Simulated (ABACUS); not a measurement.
Write the native input for ABACUS 3.10.1 that does the following.

* Task: single point
* Functional: PBE
* Potentials or basis: PseudoDojo NC SR 0.4.1 PBE standard
* Cutoff: 1333 eV
* Density cutoff: 5333 eV
* Basis: plane waves
* k mesh: 8 × 8 × 5
* Occupations: fermi-dirac, width 0.05 eV
* Spin: collinear spin, ferromagnetic start
* Starting moments: [0.0, 0.0, 1.0, 1.0] μB
* Radial cutoff of the potentials (pseudo_rcut): 10 bohr
* SCF threshold on the density: 1e-08
* Max SCF steps: 100
* Eigensolver: dav
* Mixing: broyden
* Mixing share: 0.4
* Symmetry key: 1

The system is NiSe (Sederholmite).

```
CELL_PARAMETERS angstrom
3.66130 0.00000 0.00000
-1.83065 3.17078 0.00000
0.00000 0.00000 5.35620
ATOMIC_POSITIONS crystal
Se 0.66700 0.33290 0.75056
Se 0.34739 0.67441 0.24629
Ni 0.99325 0.99167 0.49056
Ni 0.01394 0.00965 0.00010
```

The cell isn't the ideal one: atoms moved at random, drawn with an rms of 0.05 Å.

These files were run (other wordings do the same):

INPUT

```
INPUT_PARAMETERS
suffix              NiSe
calculation         scf
basis_type          pw
pseudo_dir          ./
symmetry            1
dft_functional      pbe
ecutwfc             98
pseudo_rcut         10
nspin               2
nbands              42
ks_solver           dav
smearing_method     fd
smearing_sigma      0.00367493
scf_thr             1e-08
scf_nmax            100
mixing_type         broyden
mixing_beta         0.4
cal_force           1
cal_stress          1
kpar                4
```

STRU

```
ATOMIC_SPECIES
Se 78.9710 Se.upf
Ni 58.6934 Ni.upf

LATTICE_CONSTANT
1.8897261246

LATTICE_VECTORS
3.6613000000 0.0000000000 0.0000000000
-1.8306500000 3.1707788109 0.0000000000
0.0000000000 0.0000000000 5.3562000000

ATOMIC_POSITIONS
Direct

Se
0.0
2
0.6670010000 0.3328980000 0.7505630000 1 1 1 mag 0
0.3473930000 0.6744140000 0.2462900000 1 1 1 mag 0

Ni
0.0
2
-0.0067480000 -0.0083290000 0.4905640000 1 1 1 mag 1
0.0139380000 0.0096500000 0.0001030000 1 1 1 mag 1
```

KPT

```
K_POINTS
0
Gamma
8 8 5 0 0 0
```

Potentials or basis: PseudoDojo NC SR 0.4.1 PBE standard, plane waves.

Run with:

```bash
$ OMP_NUM_THREADS=1 mpirun -np 4 abacus > log
```

Results of the run:

* Pressure: 0.0 GPa
* Largest force: 0.291 eV/Å
* Band gap on the k mesh: none (metal or under the smearing width)
* Net moment: 0.00 μB per cell
* Absolute moment: 0.00 μB per cell

Wall time 6.9 min on 4 MPI ranks on Intel(R) Xeon(R) Platinum 8488C (Sapphire Rapids), with other jobs on the host, peak memory 2.2 GiB a rank.
